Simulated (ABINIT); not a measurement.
## Moving the pressure in SiO2

The cell as given:

```cif
data_structure
_symmetry_space_group_name_H-M 'P4_2/mnm'
_symmetry_Int_Tables_number 136
_cell_length_a 4.2332
_cell_length_b 4.2332
_cell_length_c 2.6935
_cell_angle_alpha 90.000
_cell_angle_beta 90.000
_cell_angle_gamma 90.000
_cell_volume 48.27
loop_
_atom_site_label
_atom_site_type_symbol
_atom_site_symmetry_multiplicity
_atom_site_Wyckoff_symbol
_atom_site_fract_x
_atom_site_fract_y
_atom_site_fract_z
_atom_site_occupancy
Si1 Si 2 a 0.00000 0.00000 0.00000 1
O1 O 4 f 0.80684 0.19316 0.50000 1
```

The cell comes from a database or a generator and needn't be the stable form of this composition.

Kept alike: task relaxation of cell and atoms; functional PBE; k mesh 5 × 5 × 8; occupations fermi-dirac, width 0.05 eV; no spin polarisation. Program: ABINIT, JTH PAW PBE v2.0, cutoff 626 eV. The mesh is that of the run's cell of 6 atoms. No spin-orbit coupling.

| run | volume (Å³/atom) | first edge of the run's cell (Å) | third edge of the run's cell (Å) |
| --- | --- | --- | --- |
| A | 7.490 | 4.118 | 2.650 |
| B | 7.717 | 4.166 | 2.667 |
| C | 7.296 | 4.077 | 2.633 |
| D | 7.847 | 4.195 | 2.676 |
| E | 7.992 | 4.227 | 2.684 |

The relaxations keep at least the cell's symmetry (P4_2/mnm). The runs follow the start's structure, whether or not it is the stable one at these pressures. P is the pressure aimed at, which the runs meet within some hundredths to tenths of a GPa.

Question: The runs differ in the pressure alone: 0; 5; 10; 20; 30 GPa. Which run is which?

Answer: Run A is 20 GPa; run B is 10 GPa; run C is 30 GPa; run D is 5 GPa; run E is 0 GPa. The volume falls from 7.992 to 7.296 Å³/atom between 0 and 30 GPa. The volume falls ever more slowly, since the solid stiffens under load. At the pressures aimed at, which the runs meet within some tenths of a GPa, the step from 0 to 5 GPa gives a mean bulk modulus near 273 GPa, the last step 381 GPa. The first edge of the run's cell falls from 4.227 to 4.077 Å between 0 and 30 GPa. The third edge of the run's cell falls from 2.684 to 2.633 Å between 0 and 30 GPa.

The compression is clearly anisotropic: the first edge shortens proportionally more than the third in every pressure step, so c/a rises throughout. The stiffening also lies almost wholly in the basal plane, while c shrinks nearly linearly. This fits the rutile-type framework of stishovite, where SiO6 octahedra share edges in chains along c. Shortening c pushes neighbouring Si cations towards each other across the shared edges, against strong repulsion. Between the chains, which are linked only through corners, the structure can give way more easily, probably until O–O repulsion makes that direction stiffer too.

The high bulk modulus, already near 273 GPa in the first step, reflects six-coordinate silicon in a dense oxygen packing. Quartz is far softer because its corner-linked tetrahedra can tilt into open space. The zero-pressure volume is somewhat larger than that known for stishovite, as is usual for PBE, which tends to underbind such oxides. The smooth decrease in volume says nothing about the shear softening that precedes stishovite's known transition to the CaCl2-type structure at higher pressure.

Cost: 5 timed runs behind this (PBE cell relaxation; inputs of 6 atoms) needed 3.2 to 4.2 min of wall time each (median 3.5 min), on one thread of Intel Xeon Platinum 8488C (Sapphire Rapids). Launch command: `abinit run.abi > log 2>&1`. The hosts were shared with other jobs.
